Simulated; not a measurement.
A plane-wave DFT run (scalar-relativistic PAW potentials unless the input names others): input and command.

```yaml
crystal:
  lattice:
    - [1.6089458636, -4.9909953178, 0.0]
    - [1.6089458636, 4.9909953178, 0.0]
    - [0.0, 0.0, 4.260130133]
  atoms:
    - { symbol: P, position: [0.1052825112, 0.8947174888, 0.9271259313] }
    - { symbol: P, position: [0.6052825112, 0.3947174888, 0.5728740687] }
    - { symbol: P, position: [0.8947174888, 0.1052825112, 0.0728740687] }
    - { symbol: P, position: [0.3947174888, 0.6052825112, 0.4271259313] }
basis:
  ecutwfc: 420
kpoints:
  mp_grid: { grid: [16, 16, 12] }
hamiltonian:
  xc: pbesol
scf:
  occupations: { method: fixed }
  max_iter: 100
output:
  forces: true
  eigenvalues: true
  stress: true
```

```bash
dft run input.yaml --threads 2 --pin off --max-ram 5120MiB --backend cpu --events-out ev --progress --plain --runs-dir out
```

Abridged log:
```
Basis set: ecut = 420 eV, 1351 PW (Γ), exchange–correlation on 72×72×60 points (8 copies of the dense FFT grid, shifted against one another)
Bands: 14, of which v1, the nominal top of the filled ones, is band 10 counted from 1 (9 counted from 0)
Symmetry: 8 space group operations
k-points: 511 of 3072
SCF iter   1: F=—  HF=-2960.057952 eV  |F-HF|=—  |Δ(HF+E_count)|=         —  Δρ=3.78e-3  dr2=7.26e-3  ethr=1.77e-3  ⟨swp⟩=5.3  Hψ=42298  notcnv=0  defer=833
SCF iter   2: F=—  HF=-2960.057086 eV  |F-HF|=—  |Δ(HF+E_count)|=   8.66e-4  Δρ=1.70e-3  dr2=1.35e-3  ethr=3.63e-5  ⟨swp⟩=2.6  Hψ=16317  notcnv=0  defer=1022
SCF iter   3: F=—  HF=-2960.057204 eV  |F-HF|=—  |Δ(HF+E_count)|=   1.18e-4  Δρ=2.97e-4  dr2=1.25e-4  ethr=6.75e-6  ⟨swp⟩=2.7  Hψ=13481  notcnv=0  defer=1022
SCF iter   4: F=—  HF=-2960.057168 eV  |F-HF|=—  |Δ(HF+E_count)|=   3.63e-5  Δρ=1.26e-4  dr2=7.96e-6  ethr=6.23e-7  ⟨swp⟩=2.3  Hψ=11489  notcnv=0  defer=1006
SCF iter   5: F=—  HF=-2960.057174 eV  |F-HF|=—  |Δ(HF+E_count)|=   6.29e-6  Δρ=3.77e-5  dr2=1.93e-6  ethr=3.98e-8  ⟨swp⟩=2.6  Hψ=12817  notcnv=0  defer=989
SCF iter   6: F=—  HF=-2960.057174 eV  |F-HF|=—  |Δ(HF+E_count)|=   1.66e-7  Δρ=1.01e-5  dr2=1.53e-7  ethr=9.66e-9  ⟨swp⟩=2.2  Hψ=11115  notcnv=0  defer=989
SCF iter   7: F=-2960.057174 eV  HF=-2960.057174 eV  |F-HF|=4.89e-10  |Δ(HF+E_count)|=   3.73e-8  Δρ=1.94e-6  dr2=1.87e-9  ethr=5.00e-10  ⟨swp⟩=10.1  Hψ=48909  notcnv=0
SCF 1 converged in 7 iterations: F = -2960.057174 eV  dr2 = 1.87e-9
SCF converged after 7 iterations
Free energy (F): -2960.057174 eV
Harris-Foulkes:  -2960.057174 eV  (|F-HF|=4.89e-10)
Internal energy: -2960.057174 eV  (E = F + TS)
E sigma→0 (E₀):  -2960.057174 eV
Fermi energy:    9.254335 eV
--- Forces (eV/Å), atoms counted from 1 ---
  atom   1  P      0.00000000    -0.54355273    -0.17420171
  atom   2  P      0.00000000    -0.54355273     0.17420171
  atom   3  P      0.00000000     0.54355273     0.17420171
  atom   4  P      0.00000000     0.54355273    -0.17420171
--- Stress (GPa, compression-positive) ---
        6.319395       0.000000       0.000000
        0.000000       7.741429       0.000000
        0.000000       0.000000       1.059935
  P = ⅓ Tr σ = 5.0403 GPa (50.403 kbar)
```

Task: What should be changed?

Result: The fault is fixed occupations on a metal: they fill the same number of bands at every k-point, while the true filling differs from point to point (scf.occupations: {"method": "gaussian", "width": 0.15} → {"method": "fixed"}, the first being the value of the sound run). Setting it back cures it. The run converged all the same, with an energy at zero smearing 1.74 meV/atom above the reference's, pressure 5.04 GPa, largest force 0.571 eV/Å, no gap on the mesh, so convergence alone doesn't show that an input is right. A reference run from the same start on usual settings converged with pressure 4.87 GPa, largest force 0.552 eV/Å, no gap on the mesh.

It took 7.7 s on 2 threads of AMD EPYC 9R45 96-Core Processor (Zen 5), with other jobs on the host, peak memory 0.72 GiB.